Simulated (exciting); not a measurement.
# SnSb (Stistaite) (R-3m) in exciting: reference runs

How does SnSb (Stistaite) come out in PBE? The cell is run as given.

Everything below comes from runs of exciting sodium. Logs are shortened: lines on timing, memory, paths and dates and some standing lists are left out, and cuts for length are marked.

### 1 Starting point

The structure is trigonal, space group R-3m (No. 166). The conventional cell has a = 4.307 Å, b = 4.307 Å, c = 10.721 Å, α = 90.00°, β = 90.00°, γ = 120.00°. Around Sb (site symmetry -3m) lie 6 Sn at 3.06 Å. Sn (site symmetry -3m) has 6 Sb at 3.06 Å as nearest neighbours.

### 2 Single point, PBE

File input.xml:

```xml
<input>
  <title>SnSb</title>
  <structure speciespath="./" tshift="false">
    <crystal scale="1">
      <basevect>4.069363981539 2.349448390225 6.753403814767</basevect>
      <basevect>-4.069363981539 2.349448390225 6.753403814767</basevect>
      <basevect>0.000000000000 -4.698896780262 6.753403814767</basevect>
    </crystal>
    <species speciesfile="Sb.xml" rmt="2.3">
      <atom coord="0.500000000000 0.500000000000 0.500000000000"/>
    </species>
    <species speciesfile="Sn.xml" rmt="2.3">
      <atom coord="0.000000000000 0.000000000000 0.000000000000"/>
    </species>
  </structure>
  <groundstate do="fromscratch" ngridk="8 8 8" rgkmax="9" gmaxvr="14" lmaxapw="10" lmaxmat="10" lmaxvr="8" xctype="GGA_PBE" stype="Fermi Dirac" swidth="0.00183747" nempty="10" ValenceRelativity="iora*" epsengy="1e-05" epspot="1e-05" maxscl="60" tforce="true" outputlevel="normal"/>
  <properties>
    <chargedensityplot>
      <plot3d>
        <box grid="22 22 22">
          <origin coord="0 0 0"/>
          <point coord="1 0 0"/>
          <point coord="0 1 0"/>
          <point coord="0 0 1"/>
        </box>
      </plot3d>
    </chargedensityplot>
    <elfplot>
      <plot3d>
        <box grid="22 22 22">
          <origin coord="0 0 0"/>
          <point coord="1 0 0"/>
          <point coord="0 1 0"/>
          <point coord="0 0 1"/>
        </box>
      </plot3d>
    </elfplot>
    <exccplot>
      <plot3d>
        <box grid="22 22 22">
          <origin coord="0 0 0"/>
          <point coord="1 0 0"/>
          <point coord="0 1 0"/>
          <point coord="0 0 1"/>
        </box>
      </plot3d>
    </exccplot>
  </properties>
</input>
```

Potentials or basis: all-electron LAPW+lo, shipped species files, valence relativity iora*.

Launch:

```sh
OMP_NUM_THREADS=1 exciting_smp
```

INFO.OUT:

```text
================================================================================
EXCITING SODIUM started
[... 10 lines left out ...]

 Lattice vectors (cartesian) :
      4.0693639815      2.3494483902      6.7534038148
     -4.0693639815      2.3494483902      6.7534038148
      0.0000000000     -4.6988967803      6.7534038148

 Reciprocal lattice vectors (cartesian) :
      0.7720107289      0.4457206022      0.3101243698
     -0.7720107289      0.4457206022      0.3101243698
     -0.0000000000     -0.8914412043      0.3101243699

 Unit cell volume                           :     387.4060648940
 Brillouin zone volume                      :       0.6402847965

 Species :    1 (Sb)
     parameters loaded from                 :    Sb.xml
     name                                   :    antimony
     nuclear charge                         :     -51.00000000
     electronic charge                      :      51.00000000
     atomic mass                            :  221954.90190000
     muffin-tin radius                      :       2.30000000
     # of radial points in muffin-tin       :     400

     atomic positions (lattice) :
       1 :   0.50000000  0.50000000  0.50000000

 Species :    2 (Sn)
     parameters loaded from                 :    Sn.xml
     name                                   :    tin
     nuclear charge                         :     -50.00000000
     electronic charge                      :      50.00000000
     atomic mass                            :  216395.09200000
     muffin-tin radius                      :       2.30000000
     # of radial points in muffin-tin       :     400

     atomic positions (lattice) :
       1 :   0.00000000  0.00000000  0.00000000

 Total number of atoms per unit cell        :       2

 Spin treatment                             :    spin-unpolarised

 Number of Bravais lattice symmetries       :      12
 Number of crystal symmetries               :      12

 k-point grid                               :       8    8    8
 Total number of k-points                   :      65
 k-point set is reduced with crystal symmetries

 R^MT_min * |G+k|_max (rgkmax)              :       9.00000000
 Species with R^MT_min                      :       1 (Sb)
 Maximum |G+k| for APW functions            :       3.91304348
 Maximum |G| for potential and density      :      14.00000000

 G-vector grid sizes                        :      40    40    40
 Total number of G-vectors                  :   17923

 Maximum angular momentum used for
     APW functions                          :      10
     computing H and O matrix elements      :      10
     potential and density                  :       8
     inner part of muffin-tin               :       2

 Total nuclear charge                       :    -101.00000000
 Total electronic charge                    :     101.00000000
 Total core charge                          :      66.00000000
 Total valence charge                       :      35.00000000

 Number of empty states                     :      10
 Total number of valence states             :      28

 Maximum Hamiltonian size                   :     430
 Maximum number of plane-waves              :     399
 Total number of local-orbitals             :      31

 Exchange-correlation type                  :      20
     Perdew-Burke-Ernzerhof, Phys. Rev. Lett. 77, 3865 (1996)
     Generalised gradient approximation (GGA)

 Smearing scheme                            :    Fermi-Dirac
 Smearing width                             :       0.00183747

 Using multisecant Broyden potential mixing
[... 16 lines left out ...]
+ SCF iteration number :    1                                                  +
++++++++++++++++++++++++++++++++++++++++++++++++++++++++++++++++++++++++++++++++
 Total energy                               :    -12660.70804935
 _______________________________________________________________
 Fermi energy                               :         0.24595407
 Kinetic energy                             :     13348.65120417
 Coulomb energy                             :    -25673.27999010
 Exchange energy                            :      -330.61604977
 Correlation energy                         :        -5.46321366

 DOS at Fermi energy (states/Ha/cell)       :        19.14774965

 Electron charges :
     core                                   :        66.00000000
     core leakage                           :         0.00417591
     valence                                :        35.00000000
     interstitial                           :         5.51245830
     charge in muffin-tin spheres :
                  atom     1    Sb          :        48.17781871
                  atom     2    Sn          :        47.30972299
     total charge in muffin-tins            :        95.48754170
     total charge                           :       101.00000000

++++++++++++++++++++++++++++++++++++++++++++++++++++++++++++++++++++++++++++++++
+ SCF iteration number :    2                                                  +
++++++++++++++++++++++++++++++++++++++++++++++++++++++++++++++++++++++++++++++++
 Total energy                               :    -12661.70668370
 _______________________________________________________________
 Fermi energy                               :         0.24465248
 Kinetic energy                             :     13347.88359528
 Coulomb energy                             :    -25673.49236270
 Exchange energy                            :      -330.63445485
 Correlation energy                         :        -5.46346143

 DOS at Fermi energy (states/Ha/cell)       :        16.76706763

 Electron charges :
     core                                   :        66.00000000
     core leakage                           :         0.00416719
     valence                                :        35.00000000
     interstitial                           :         5.50810593
     charge in muffin-tin spheres :
                  atom     1    Sb          :        48.15947462
                  atom     2    Sn          :        47.33241945
     total charge in muffin-tins            :        95.49189407
     total charge                           :       101.00000000
[... 441 lines left out ...]
++++++++++++++++++++++++++++++++++++++++++++++++++++++++++++++++++++++++++++++++
+ SCF iteration number :   18                                                  +
++++++++++++++++++++++++++++++++++++++++++++++++++++++++++++++++++++++++++++++++
 Total energy                               :    -12662.72695736
 _______________________________________________________________
 Fermi energy                               :         0.23951638
 Kinetic energy                             :     13346.58699637
 Coulomb energy                             :    -25673.20504021
 Exchange energy                            :      -330.64534013
 Correlation energy                         :        -5.46357339

 DOS at Fermi energy (states/Ha/cell)       :        15.65309847

 Electron charges :
     core                                   :        66.00000000
     core leakage                           :         0.00413896
     valence                                :        35.00000000
     interstitial                           :         5.50141077
     charge in muffin-tin spheres :
                  atom     1    Sb          :        48.14841677
                  atom     2    Sn          :        47.35017246
     total charge in muffin-tins            :        95.49858923
     total charge                           :       101.00000000

 RMS change in effective potential (target) :  0.330412E-07  ( 0.100000E-04)
 Absolute change in total energy   (target) :  0.913071E-05  ( 0.100000E-04)
 Charge distance                   (target) :  0.501183E-08  ( 0.100000E-04)
 Abs. change in max-nonIBS-force   (target) :   0.00000      ( 0.500000E-04)

++++++++++++++++++++++++++++++++++++++++++++++++++++++++++++++++++++++++++++++++
| Convergency criteria checked for the last 2 iterations                       +
| Convergence targets achieved. Performing final SCF iteration                 +
++++++++++++++++++++++++++++++++++++++++++++++++++++++++++++++++++++++++++++++++
 Total energy                               :    -12662.72696162
 _______________________________________________________________
 Fermi energy                               :         0.23951638
 Kinetic energy                             :     13346.58699562
 Coulomb energy                             :    -25673.20504350
 Exchange energy                            :      -330.64534034
 Correlation energy                         :        -5.46357340

 DOS at Fermi energy (states/Ha/cell)       :        15.65309729

 Electron charges :
     core                                   :        66.00000000
     core leakage                           :         0.00413896
     valence                                :        35.00000000
     interstitial                           :         5.50141080
     charge in muffin-tin spheres :
                  atom     1    Sb          :        48.14841674
                  atom     2    Sn          :        47.35017247
     total charge in muffin-tins            :        95.49858920
     total charge                           :       101.00000000

++++++++++++++++++++++++++++++++++++++++++++++++++++++++++++++++++++++++++++++++
+ Self-consistent loop stopped                                                 +
++++++++++++++++++++++++++++++++++++++++++++++++++++++++++++++++++++++++++++++++
 STATE.OUT is written

--------------------------------------------------------------------------------
- Writing atomic positions and forces                                          -
--------------------------------------------------------------------------------

 Atomic positions (lattice) :
 atom     1  Sb  :     0.50000000    0.50000000    0.50000000
 atom     2  Sn  :     0.00000000    0.00000000    0.00000000

 Total atomic forces including IBS (cartesian) :
 atom     1  Sb  :     0.00000000    0.00000000    0.00000000
 atom     2  Sn  :     0.00000000    0.00000000    0.00000000

 Atomic force components including IBS (cartesian) :
 atom     1  Sb  :    -0.00000000    0.00000000    0.00000000   HF force
                 :     0.00000000    0.00000000    0.00000000   core correction
                 :     0.00000000    0.00000000   -0.00000000   IBS correction
 atom     2  Sn  :     0.00000000    0.00000000    0.00000000   HF force
                 :    -0.00000000   -0.00000000   -0.00000000   core correction
                 :    -0.00000000    0.00000000    0.00000000   IBS correction

********************************************************************************
* Groundstate module stopped                                                   *
********************************************************************************

--------------------------------------------------------------------------------
- CAUTION! Warnings have been written in file WARNING.OUT !                    -
--------------------------------------------------------------------------------
================================================================================
| EXCITING SODIUM stopped                                                      =
================================================================================
```

Run time: 5 min. Hardware: 1 thread of Arm Neoverse V2, shared host; peak memory 0.15 GiB.

Results:

```yaml
Free_energy: -344570.3600 eV
Band_gap_on_the_k_mesh: none (metal or under the smearing width)
All_electrons_inside_the_program's_atomic_spheres: Sb 48.15; Sn 47.35 (radii Sb 2.3, Sn 2.3 bohr)
```

Levels at points of the mesh, in eV from the Fermi level:
| k point | band 14 | band 15 | band 16 | band 17 | band 18 | band 19 | band 20 | band 21 | band 22 | band 23 |
| --- | --- | --- | --- | --- | --- | --- | --- | --- | --- | --- |
| (0.00, 0.00, 0.00) | -11.68 | -2.32 | -0.86 | -0.66 | -0.66 | 4.63 | 4.63 | 4.69 | 5.38 | 5.59 |
| (0.50, 0.00, 0.00) | -9.47 | -7.98 | -0.18 | -0.11 | 0.91 | 1.00 | 1.32 | 1.66 | 9.47 | 9.90 |
| (0.50, 0.50, 0.00) | -9.09 | -5.45 | -5.08 | -2.90 | -2.77 | 2.63 | 6.88 | 6.93 | 9.19 | 10.72 |
| (0.50, 0.50, 0.50) | -9.52 | -8.05 | -0.04 | -0.04 | 1.07 | 1.07 | 1.46 | 1.82 | 9.41 | 10.06 |

Caveat: the log's total energy holds no entropy term; the free energy is that total less TS from the occupations.
